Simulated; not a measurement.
Crystal: Tl2O.

```
Tl O
1.0
     1.75800    1.01498   12.61333
    -1.75800    1.01498   12.61333
     0.00000   -2.02996   12.61333
Tl O
4 2
Cartesian
  0.0000 0.0000 33.1857
  0.0000 0.0000 4.6543
  0.0000 0.0000 26.8664
  0.0000 0.0000 10.9736
  0.0000 0.0000 22.0607
  0.0000 0.0000 15.7793
```

```yaml
Program: an electronic-structure code
Task: single point
Functional: PBE
Potentials_or_basis: built-in PAW
Cutoff: "420 eV (not typed: the program's choice for these potentials)"
k_mesh: 9 × 9 × 9
Occupations: fermi-dirac, width 0.05 eV
Spin: no spin polarisation
```

On this cell: pressure 3.4 GPa; largest force 0.257 eV/Å; band gap on the k mesh 0.55 eV, direct.

The same run follows on a disturbed copy (atoms moved at random, drawn with an rms of 0.05 Å):

```xyz
6
Lattice="1.7580 1.0150 12.6133 -1.7580 1.0150 12.6133 0.0000 -2.0300 12.6133" Properties=species:S:1:pos:R:3 pbc="T T T"
Tl   -0.0057    0.0507   33.1427
Tl    0.0102    0.0150    4.6462
Tl   -0.0411    0.0073   26.8688
Tl   -0.0378   -0.0307   10.9227
O     0.0310    0.0248   22.0507
O     0.0071   -0.0022   15.7508
```

What does the disturbed cell give?

The energy moves by +2.2 meV/atom; pressure 3.6 GPa; largest force 0.383 eV/Å; band gap on the k mesh 0.54 eV, direct.

Forces on the atoms (eV/Å):
```
Tl   0.015 -0.051 -0.128
Tl  -0.024 -0.012  0.158
Tl   0.059 -0.011 -0.329
Tl   0.081  0.085  0.365
O   -0.095 -0.034 -0.193
O   -0.035  0.023  0.126
```

Stress tensor (GPa, compression positive):
```
 3.65  0.01 -0.02
 0.01  3.60  0.18
-0.02  0.18  3.49
```

Caveats: odd divisions of the mesh miss points on the zone boundary, where band edges often lie, so the gap on the mesh can be too wide; spin-orbit coupling is left out, which as a rule narrows the gap of such compounds by several tenths of an eV.

A k mesh can miss the band edges.

Run times: of two timed runs behind this (PBE single point; inputs of 6 atoms), the shorter needed 21 s of wall time and the longer 61 s, on 2 threads of Intel Xeon Platinum 8175M (Skylake/Cascade Lake). Launch command: `dft run input.yaml --threads 2 --pin off --max-ram 5632MiB --backend cpu --events-out ev --progress --plain --runs-dir out`. The hosts were shared with other jobs. The program was a development build.
